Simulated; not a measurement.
## YbCu₄Au

Computed with an electronic-structure code (plane waves, PAW, 420 eV cutoff): PBE with spin–orbit coupling, two-component spinors, 8×8×8 k-mesh, Gaussian smearing of 0.05 eV; PAW files: the program's generated set soft_2.

```
Au Cu Yb
1.0
     0.00000    3.56224    3.56224
     3.56224    0.00000    3.56224
     3.56224    3.56224    0.00000
Au Cu Yb
1 4 1
Direct
  0.25000 0.25000 0.25000
  0.62450 0.12651 0.62450
  0.62450 0.62450 0.12651
  0.62450 0.62450 0.62450
  0.12651 0.62450 0.62450
  0.00000 0.00000 0.00000
```

The chain of runs began from a structure of the Materials Project database, expanded in volume; all values here are this work's own. Such entries can be computed or ordered models and not known phases.

The run above is the reference. The same cell was run again with other input settings; several of them aren't fit for production, so the rows show the settings' effect and aren't properties of the material.

| keys changed | outcome | ΔE (meV/atom) | P (GPa) | gap on the mesh (eV) | cell moment (μB) | largest force component (eV/Å) | SCF iterations | rough core-seconds | new warnings |
| --- | --- | --- | --- | --- | --- | --- | --- | --- | --- |
| none (reference) | converged | 0.0 | 0.0 | metal | 0.00 (no moment typed) | 0.009 | – | – | – |
| accuracy: "low" | converged | 0.0 | 0.0 | metal | 0.00 (no moment typed) | 0.009 | 17 | 270 | – |

ΔE is the energy with the smearing extrapolated to zero. It is left out where the change alters the Hamiltonian or the spin treatment. The varied runs start from atomic densities (corrected by the program's trained start where that serves), with the default search for lower states unless a row changes it.

(1) What happens with these changes: scf.occupations.width: 0.05 → null; scf.occupations.method: "gaussian" → "tetrahedron"?

(2) What happens with these changes: hamiltonian.dispersion: "d3bj"; scf.occupations.width: 0.05 → null; scf.occupations.method: "gaussian" → "tetrahedron"?

Answers:

(1) outcome converged, ΔE (meV/atom) 0.8, P (GPa) 0.0, gap on the mesh (eV) metal, cell moment (μB) 0.00 (no moment typed), largest force component (eV/Å) 0.007, SCF iterations 18, rough core-seconds 300, new warnings band table not solved further; tetrahedron derivatives may miss energy slope.

(2) outcome converged, P (GPa) -6.0, gap on the mesh (eV) metal, cell moment (μB) 0.00 (no moment typed), largest force component (eV/Å) 0.004, SCF iterations 18, rough core-seconds 300, new warnings band table not solved further; tetrahedron derivatives may miss energy slope.

The pair part of a dispersion correction pulls inward (a three-body part mostly pushes out), and in metals and ionic crystals with large ions it often overbinds.

1 further run (cut off, refused for memory, with changed atoms or starts, or in doubt) is left out.

Of the reference: Without a U the 4f levels of Yb lie too near the Fermi level, so their share of the states there, and what hangs on it, is overstated.

Hardware used for the timed run behind this: 4 threads of Arm Neoverse V2. The host was shared with other jobs. The program was a development build.
